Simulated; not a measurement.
ScRu:

```
Ru Sc
1.0
     3.20300    0.00000    0.00000
     0.00000    3.20300    0.00000
     0.00000    0.00000    3.20300
Ru Sc
1 1
Direct
  0.99781 0.00767 0.99266
  0.50675 0.49700 0.50313
```

The cell isn't the ideal one: atoms moved at random, drawn with an rms of 0.05 Å.

Below is the output of the program for this cell. Logs are shortened: lines on timing, memory, paths and dates and some standing lists are left out, and cuts for length are marked.

```text
Warning: RAYON_NUM_THREADS=1 ignored (pool sized by the plan → 1); use --threads N
Engine: dft, x86_64-unknown-linux-gnu
Pseudopotentials: kind: paw
Pseudopotential: Ru, paw, valence charge 16, recommended cutoff 420 eV (normal), Ru.paw
Pseudopotential: Sc, paw, valence charge 11, recommended cutoff 420 eV (normal), Sc.paw
Functional definition: PBE
  parameter kappa = 0.804
  parameter beta = 0.06672455060314922
  exchange = pbe_x(kappa = kappa, mu = beta*pi^2/3)
  correlation = pbe_c(beta = beta)
Crystal: 2 atoms, lattice volume = 32.860 Å³
Basis set: ecut = 420 eV, 619 PW (Γ), exchange–correlation on 48×48×48 points (8 copies of the dense FFT grid, shifted against one another)
Bands: 18, of which v1, the nominal top of the filled ones, is band 14 counted from 1 (13 counted from 0)
Symmetry: 1 space group operations
Space group: P1 (ITA 1), of the structure as read, at distance tolerance 3.2e-5 Å
k-points: 260 of 512 (time reversal used)
Non-local potential: Ru, projectors of the file, l = 0: 3, l = 1: 2, l = 2: 2, l = 3: 1
Non-local potential: Sc, projectors of the file, l = 0: 3, l = 1: 2, l = 2: 3, l = 3: 1
PAW form: soft (Blöchl's): semilocal exchange-correlation on the pseudo side does not see the compensation charge
PAW one-centre angular grid: Ru, 590 points (default); XC on 64 Gauss nodes
PAW one-centre angular grid: Sc, 590 points (default); XC on 64 Gauss nodes
Initial density: superposition of atomic densities (neutral atoms: chi_scale 0, normalization atom), corrected by the library's trained network
Initial wavefunctions: pseudopotential atomic-orbital guess
Functional: x = pbe(κ = 0.804, μ = 0.2195149727645171), c = pbe(β = 0.06672455060314922)
SCF iter   1: F=—  HF=-8015.521239 eV  |F-HF|=—  |Δ(HF+E_count)|=         —  Δρ=1.46e-3  dr2=5.04e-4  ethr=1.77e-3  ⟨swp⟩=4.7  Hψ=18830  notcnv=0
preconditioner: auto → none  [metal: Δε(μ)=0.040 eV  Ē_g=4.633 eV  σ=0.050 eV  W_gap=0.20  n_scr=6 (ndim 8)  ℏωp=21.5 eV  f_vac=0.000  D(μ)=1.80/eV (n_scr^D=18)  sad-step TF]
SCF iter   2: F=—  HF=-8015.521562 eV  |F-HF|=—  |Δ(HF+E_count)|=   3.23e-4  Δρ=9.34e-4  dr2=2.39e-4  ethr=1.87e-6  ⟨swp⟩=2.1  Hψ=10242  notcnv=0
SCF iter   3: F=—  HF=-8015.521547 eV  |F-HF|=—  |Δ(HF+E_count)|=   1.52e-5  Δρ=3.48e-4  dr2=3.70e-5  ethr=8.86e-7  ⟨swp⟩=2.6  Hψ=7584  notcnv=0
SCF iter   4: F=—  HF=-8015.521542 eV  |F-HF|=—  |Δ(HF+E_count)|=   4.92e-6  Δρ=6.95e-5  dr2=6.24e-7  ethr=1.37e-7  ⟨swp⟩=2.0  Hψ=6026  notcnv=0
iter 5 did not close the SCF: its close was put off for the readings that it lacked (scf_convergence_deferred on its scf_iter line)
SCF iter   5: F=-8015.521542 eV  HF=-8015.521542 eV  |F-HF|=4.53e-8  |Δ(HF+E_count)|=   2.10e-7  Δρ=1.15e-5  dr2=5.19e-8  ethr=2.31e-9  ⟨swp⟩=2.9  Hψ=8198  notcnv=0
SCF iter   6: F=-8015.521542 eV  HF=-8015.521542 eV  |F-HF|=8.75e-9  |Δ(HF+E_count)|=   2.08e-9  Δρ=4.81e-6  dr2=9.99e-9  ethr=1.92e-10  ⟨swp⟩=2.1  Hψ=15984  notcnv=0
SCF 1 converged in 6 iterations: F = -8015.521542 eV  dr2 = 9.99e-9
  greatest PAW one-centre occupation: 0.999 electrons in one spin orbital (limit 2), on the Ru atom at site 0 (counted from 0), in its partial waves of l = 0
SCF converged after 6 iterations
Free energy (F): -8015.521542 eV
Harris-Foulkes:  -8015.521542 eV  (|F-HF|=8.75e-9)
Internal energy: -8015.506741 eV  (E = F + TS)
E sigma→0 (E₀):  -8015.514141 eV
Entropy (-TS):   -0.014801 eV (-7.401 meV/atom)
Fermi energy:    16.129155 eV
--- Per-component energies (eV) ---
  E_band       = -233.159194
  E_kinetic    = 781.408545
  E_local      = -2212.323870  (includes V_loc(G=0)·N_el)
  E_nonlocal   = 427.532273
  E_hartree    = 740.138747
  E_xc         = -296.398177
  E_vxc        = -370.358802  (∫ρ·V_xc dr)
  E_paw        = -4417.420066  (= ΣΔE_a)
  E_vpaw       = -339.692334  (= ΣTr[D̂ρ^β])
  E_aug_tail   = -0.000173  (compensation charges beyond the density's cutoff)
  E_ewald      = -3038.444020
  E_smearing   = -0.014801  (= −TS)
  E_closure    = -0.000000  (closes the sum)
  Σ components = -8015.521542   (vs F -8015.521542, Δ=0.00e0)
--- Forces (eV/Å), atoms counted from 1 ---
  atom   1  Ru     0.15133450    -0.18044284     0.17723294
  atom   2  Sc    -0.15127158     0.18036838    -0.17715780
  max |Σ_I F_I| component: 7.51e-5 eV/Å
--- Stress (GPa, compression-positive) ---
        1.049193      -0.025085       0.024648
       -0.025085       1.036168      -0.029290
        0.024648      -0.029290       1.037722
  P = ⅓ Tr σ = 1.0410 GPa (10.410 kbar)
--- Band table (eV; the first three rows and the last of 260) ---
  k-point 0: bands = ["-55.3274", "-32.1303", "-25.3244", "-25.3240", "-25.3239", "-10.6642", "-10.6638", "-10.6638", "10.4066", "12.7900", "12.7913", "15.8434", "15.8546", "15.8547", "19.3250", "19.3284", "21.3572", "21.3573"]
  k-point 1: bands = ["-55.3265", "-32.1276", "-25.3360", "-25.3228", "-25.3225", "-10.7095", "-10.6630", "-10.6627", "10.7047", "12.9219", "12.9955", "15.7874", "15.7941", "15.9252", "19.0507", "19.4077", "20.7895", "20.7905"]
  k-point 2: bands = ["-55.3243", "-32.1210", "-25.3644", "-25.3191", "-25.3188", "-10.8179", "-10.6604", "-10.6600", "11.5230", "13.2864", "13.5137", "15.6541", "15.6571", "16.1189", "18.3569", "19.4823", "19.8181", "19.8242"]
  k-point 259: bands = ["-55.3093", "-32.0508", "-25.3999", "-25.3993", "-25.3993", "-10.9027", "-10.9023", "-10.9022", "14.1241", "14.1243", "14.1276", "16.2563", "16.2570", "16.2637", "17.4045", "17.4046", "21.4585", "21.4586"]
```

Write the input and the command behind it.

Single point with PBE, no spin polarisation. The files as run (others can give the same):

input.yaml
```yaml
crystal:
  lattice:
    - [3.203, 0.0, 0.0]
    - [0.0, 3.203, 0.0]
    - [0.0, 0.0, 3.203]
  atoms:
    - { symbol: Ru, position: [-0.002195, 0.007667, -0.007342] }
    - { symbol: Sc, position: [0.506746, 0.497004, 0.503131] }
hamiltonian:
  xc: pbe
  pseudopotentials: { kind: paw }
kpoints:
  mp_grid: { grid: [8, 8, 8] }
scf:
  occupations: { method: fermi_dirac, width: 0.05 }
output:
  forces: true
  stress: true
  eigenvalues: true
```

Potentials or basis: built-in PAW.
Run with:
```console
$ dft run input.yaml --threads 1 --pin off --max-ram 2560MiB --backend cpu --events-out ev --progress --plain --runs-dir out
```

Time and hardware: the PBE single point behind this (2 atoms in its input) took 7.7 s of wall time on one thread of Intel Xeon Platinum 8488C (Sapphire Rapids). The host was shared, and the program was a development build.
